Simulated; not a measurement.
# NbRu (P4/mmm): further runs, part 2 of 2

The steps go on from the part before.

### Step 5. Relaxation of cell and atoms, r2SCAN, target pressure 10 GPa, at which the enthalpy is minimised

File input.yaml:

```yaml
crystal:
  lattice:
    - [3.0, 0.0, 0.0]
    - [0.0, 3.0, 0.0]
    - [0.0, 0.0, 3.38]
  atoms:
    - { symbol: Ru, position: [0.5, 0.5, 0.5] }
    - { symbol: Nb, position: [0.0, 0.0, 0.0] }
hamiltonian:
  xc: r2scan
  pseudopotentials: { kind: paw }
kpoints:
  mp_grid: { grid: [9, 9, 8] }
scf:
  occupations: { method: fermi_dirac, width: 0.05 }
output:
  forces: true
  stress: true
  eigenvalues: true
relax:
  f_tol: 0.01
  max_steps: 40
  cell: { stress_tol: 0.05, p_target: 10.0 }
```

Potentials or basis: built-in PAW.

On the command line:

```console
> dft run input.yaml --threads 2 --pin off --max-ram 5632MiB --backend cpu --events-out ev --progress --plain --runs-dir out
```

The log of the run:

```text
Warning: RAYON_NUM_THREADS=2 ignored (pool sized by the plan → 2); use --threads N
Engine: dft, x86_64-unknown-linux-gnu
Pseudopotentials: kind: paw
Pseudopotential: Ru, paw, valence charge 16, recommended cutoff 500 eV (meta_gga), Ru.paw
Pseudopotential: Nb, paw, valence charge 13, recommended cutoff 500 eV (meta_gga), Nb.paw
Functional definition: r2SCAN
  parameter k0 = 0.174
  parameter k1 = 0.065
  parameter a1 = 4.9479
  exchange = r2scan_x(k0 = k0, k1 = k1, a1 = a1)
  correlation = r2scan_c
Crystal: 2 atoms, lattice volume = 30.420 Å³
Basis set: ecut = 500 eV, 805 PW (Γ), exchange–correlation on 96×96×100 points (64 copies of the dense FFT grid, shifted against one another)
Bands: 19, of which v1, the nominal top of the filled ones, is band 15 counted from 1 (14 counted from 0)
Symmetry: 16 space group operations
Space group: P4/mmm (ITA 123), of the structure as read, at distance tolerance 3.1e-5 Å
k-points: 75 of 648
Non-local potential: Ru, projectors of the file, l = 0: 3, l = 1: 2, l = 2: 2, l = 3: 1
Non-local potential: Nb, projectors of the file, l = 0: 3, l = 1: 2, l = 2: 2, l = 3: 1
PAW form: soft (Blöchl's): semilocal exchange-correlation on the pseudo side does not see the compensation charge
PAW frozen core: Ru, regenerated for the run's functional (the file was generated under x = pbe(κ = 0.804, μ = 0.2195149727645171), c = pbe(β = 0.06672455060314922))
PAW frozen core: Nb, regenerated for the run's functional (the file was generated under x = pbe(κ = 0.804, μ = 0.2195149727645171), c = pbe(β = 0.06672455060314922))
PAW one-centre angular grid: Ru, 590 points (default); XC on 160 Gauss nodes
PAW one-centre angular grid: Nb, 590 points (default); XC on 160 Gauss nodes
Initial density: superposition of atomic densities (neutral atoms: chi_scale 0, normalization atom), corrected by the library's trained network
Initial wavefunctions: pseudopotential atomic-orbital guess
Functional: x = r2scan, c = r2scan; τ floored in thin density (d = 2e-4 eV/Å³)
SCF iter   1: F=—  HF=-10454.773800 eV  |F-HF|=—  |Δ(HF+E_count)|=         —  Δρ=1.70e-2  dr2=1.63e-1  dr2_τ=3.25e-2  ethr=1.77e-3  ⟨swp⟩=5.1  Hψ=6184  notcnv=0
preconditioner: auto → none  [metal: Δε(μ)=0.015 eV  Ē_g=5.657 eV  σ=0.050 eV  W_gap=0.07  n_scr=6 (ndim 8)  ℏωp=24.3 eV  f_vac=0.000  D(μ)=3.22/eV (n_scr^D=40)  sad-step TF]
SCF iter   2: F=—  HF=-10454.760827 eV  |F-HF|=—  |Δ(HF+E_count)|=   1.30e-2  Δρ=1.07e-2  dr2=2.91e-2  dr2_τ=1.36e-2  ethr=5.63e-4  ⟨swp⟩=2.0  Hψ=2307  notcnv=0  defer=1
SCF iter   3: F=—  HF=-10454.759129 eV  |F-HF|=—  |Δ(HF+E_count)|=   1.70e-3  Δρ=3.96e-3  dr2=4.66e-3  dr2_τ=4.79e-4  ethr=1.01e-4  ⟨swp⟩=2.0  Hψ=2215  notcnv=0  defer=1
[... 76 lines left out ...]
SCF converged after 6 iterations
Free energy (F): -10454.762940 eV
Harris-Foulkes:  -10454.762940 eV  (|F-HF|=1.09e-11)
Internal energy: -10454.742740 eV  (E = F + TS)
E sigma→0 (E₀):  -10454.752840 eV
Entropy (-TS):   -0.020200 eV (-10.100 meV/atom)
Fermi energy:    21.814481 eV
--- Per-component energies (eV) ---
  E_band       = -139.438719
  E_kinetic    = 912.187670
  E_local      = -2000.302564  (includes V_loc(G=0)·N_el)
  E_nonlocal   = 461.646723
  E_hartree    = 648.176254
  E_xc         = -355.540233
  E_vxc        = -506.016786  (∫ρ·V_xc dr)
  E_paw        = -6569.352635  (= ΣΔE_a)
  E_vpaw       = -337.116403  (= ΣTr[D̂ρ^β])
  E_aug_tail   = 0.000091  (compensation charges beyond the density's cutoff)
  E_vtau       = 33.810081  (kinetic-family band-sum trace: ∫τ·v_τ [+ j·A + Jᵃ·Aᵃ] dr)
  E_ewald      = -3551.054661
  E_core_change = -0.503386  (= ΣΔE_core)
  E_smearing   = -0.020200  (= −TS)
  E_closure    = -0.000000  (closes the sum)
  Σ components = -10454.762940   (vs F -10454.762940, Δ=0.00e0)
--- Forces (eV/Å), atoms counted from 1 ---
  atom   1  Ru     0.00000000     0.00000000     0.00000000
  atom   2  Nb    -0.00000000     0.00000000     0.00000000
  max |Σ_I F_I| component: 1.85e-29 eV/Å
--- Stress (GPa, compression-positive) ---
       10.007235       0.000000       0.000000
        0.000000      10.007235       0.000000
        0.000000       0.000000      10.014048
  P = ⅓ Tr σ = 10.0095 GPa (100.095 kbar)
--- Band table (eV; the first three rows and the last of 75) ---
  k-point 0: bands = ["-53.3765", "-35.4713", "-22.6278", "-22.5345", "-22.5345", "-10.6897", "-10.5142", "-10.5142", "13.7923", "15.4956", "15.7215", "19.1867", "19.1867", "20.0816", "22.1955", "23.5188", "25.7313", "25.8458", "25.8458"]
  k-point 1: bands = ["-53.3757", "-35.4702", "-22.6335", "-22.5327", "-22.5327", "-10.7361", "-10.5161", "-10.5161", "14.1134", "15.7369", "15.8812", "19.2363", "19.2363", "20.1703", "21.8135", "23.4989", "25.1450", "25.1450", "25.5485"]
  k-point 2: bands = ["-53.3740", "-35.4674", "-22.6470", "-22.5283", "-22.5283", "-10.8465", "-10.5206", "-10.5206", "14.9985", "16.3471", "16.3591", "19.3952", "19.3952", "20.4073", "20.8569", "23.3138", "23.8400", "23.8400", "25.0920"]
  k-point 74: bands = ["-53.3420", "-35.3352", "-22.6950", "-22.6937", "-22.6497", "-11.0632", "-11.0592", "-10.8594", "17.7416", "17.9311", "18.2449", "18.7151", "18.8776", "18.9538", "21.5092", "22.3508", "25.2073", "25.9566", "30.3794"]
--- Relaxed structure (5 steps of the walk, 4 accepted, 1 SCFs on fresh bases) ---
  F+E_penalty+E_count = -10454.76294008 eV   max|allowed force component| = 9.664e-30 eV/Å   (the final SCF, on the basis selected at the relaxed cell)
  cell:  # Å, volume = 30.3950 Å³
    - [3.0205486974345828, 7.403470128625711e-34, 0.0]
    - [7.403470128625711e-34, 3.0205486974345828, 0.0]
    - [0.0, 0.0, 3.3314312946183167]
  atoms:
    - { symbol: Ru, position: [0.5, 0.5, 0.49999999999999994] }
    - { symbol: Nb, position: [3.2087077462945706e-35, 1.1754943508222875e-38, 0.0] }
```

Wall time 11 s (2 threads of Intel Xeon 6975P-C (Granite Rapids), shared host); peak memory 0.48 GiB.

What came out:

```yaml
Free_energy: -10454.7629 eV
Relaxed_volume: 15.20 Å³/atom
Relaxed_cell: a = 3.021 Å, b = 3.021 Å, c = 3.331 Å, α = 90.00°, β = 90.00°, γ = 90.00°
Space_group_after_relaxing_to_0.05_Å: P4/mmm (No. 123)
Energy_change_on_relaxing_the_enthalpy_is_what_falls: -1.8 meV/atom
Ionic_steps: 5
Pressure_after_relaxing: 10.0 GPa
Band_gap_on_the_k_mesh: none (metal or under the smearing width)
```

The path:
```tsv
step	energy change (eV)	largest force (eV/Å)	volume (Å³)
1	0.0000	0.0000	30.42
2	-0.0002	0.0000	30.40
3	-0.0027	0.0000	30.38
4	-0.0037	0.0000	30.40
5	-0.0037	0.0000	30.40
```

Final structure:
```xyz
2
Lattice="3.0205 0.0000 0.0000 0.0000 3.0205 0.0000 0.0000 0.0000 3.3314" Properties=species:S:1:pos:R:3 pbc="T T T"
Ru    1.5103    1.5103    1.6657
Nb    0.0000    0.0000    0.0000
```

Caveat: the plane-wave basis is chosen anew once the cell has moved, so the energies of steps on either side of that aren't comparable; the PAW data sets come from PBE, with cores solved anew for the run's functional, which leaves a small shift of forces and pressure.

### Step 6. The runs side by side

| cell | target pressure (GPa) | gap on the mesh (eV) | pressure (GPa) |
| --- | --- | --- | --- |
| relaxed | 0 | none | 0.0 |
| relaxed to 2 GPa | 2 | none | 2.0 |
| relaxed to 5 GPa | 5 | none | 5.0 |
| relaxed to 10 GPa | 10 | none | 10.0 |

Alike in all rows: task relaxation of cell and atoms; level r2SCAN; potentials or basis built-in PAW; no spin polarisation; k mesh 9 × 9 × 8; cutoff (eV) 500; smearing fermi-dirac 0.05 eV.

Caveats: the plane-wave basis is chosen anew once the cell has moved, so the energies of steps on either side of that aren't comparable; the PAW data sets come from PBE, with cores solved anew for the run's functional, which leaves a small shift of forces and pressure.

Absolute energies hang on the potentials; compare differences alone.
